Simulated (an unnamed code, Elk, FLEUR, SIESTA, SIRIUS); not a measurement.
**One calculation of CdS, 5 ways**

```xyz
2
Lattice="0.0000 2.9165 2.9165 2.9165 0.0000 2.9165 2.9165 2.9165 0.0000" Properties=species:S:1:pos:R:3 pbc="T T T"
Cd    0.0000    0.0000    0.0000
S     4.3748    4.3748    4.3748
```

Alike in all runs: task equation of state; functional LDA; k mesh 8 × 8 × 8; occupations fermi-dirac, width 0.05 eV; no spin polarisation; no spin-orbit coupling. LDA stands for any of its common fits.

```json
{"program and potentials": "SIESTA, files PseudoDojo sr-lda-0.4.1-standard, DZP (energy shift 0.003 Ry; two zetas on semicore shells)", "plane-wave cutoff (eV)": "-", "notes": "atomic basis", "equilibrium volume (Å³/atom)": "24.00", "bulk modulus (GPa)": "70.8"}
{"program and potentials": "Elk, all-electron APW+lo, large basis", "plane-wave cutoff (eV)": "-", "notes": "-", "equilibrium volume (Å³/atom)": "23.86", "bulk modulus (GPa)": "68.0"}
{"program and potentials": "SIRIUS, all-electron FP-LAPW, apw+lo standard", "plane-wave cutoff (eV)": "-", "notes": "-", "equilibrium volume (Å³/atom)": "23.83", "bulk modulus (GPa)": "67.0"}
{"program and potentials": "FLEUR, all-electron, FLAPW", "plane-wave cutoff (eV)": "-", "notes": "-", "equilibrium volume (Å³/atom)": "23.84", "bulk modulus (GPa)": "68.2"}
{"program and potentials": "unnamed code, all-electron LAPW, scalar-relativistic", "plane-wave cutoff (eV)": "-", "notes": "-", "equilibrium volume (Å³/atom)": "23.85", "bulk modulus (GPa)": "68.1"}
```

The equilibrium volume spans 23.83 (SIRIUS, all-electron FP-LAPW, apw+lo standard) to 24.00 Å³/atom (SIESTA, files PseudoDojo sr-lda-0.4.1-standard, DZP (energy shift 0.003 Ry; two zetas on semicore shells)), with all-electron results at 23.83 to 23.86. The bulk modulus spans 67.0 (SIRIUS, all-electron FP-LAPW, apw+lo standard) to 70.8 GPa (SIESTA, files PseudoDojo sr-lda-0.4.1-standard, DZP (energy shift 0.003 Ry; two zetas on semicore shells)), with all-electron results at 67.0 to 68.2. Rows in atomic bases carry the error of their basis and grid, which can be large.

Differences between rows come from potentials, basis sets and numerical settings, since the functional is the same but for its coding. Runs on potential files found faulty are left out.

Wall times with 2 atoms in the input: LDA equation of state in the unnamed code, 79 s on one thread. Each time covers all that its run computed. The hosts were shared, and the unnamed code was a development build.
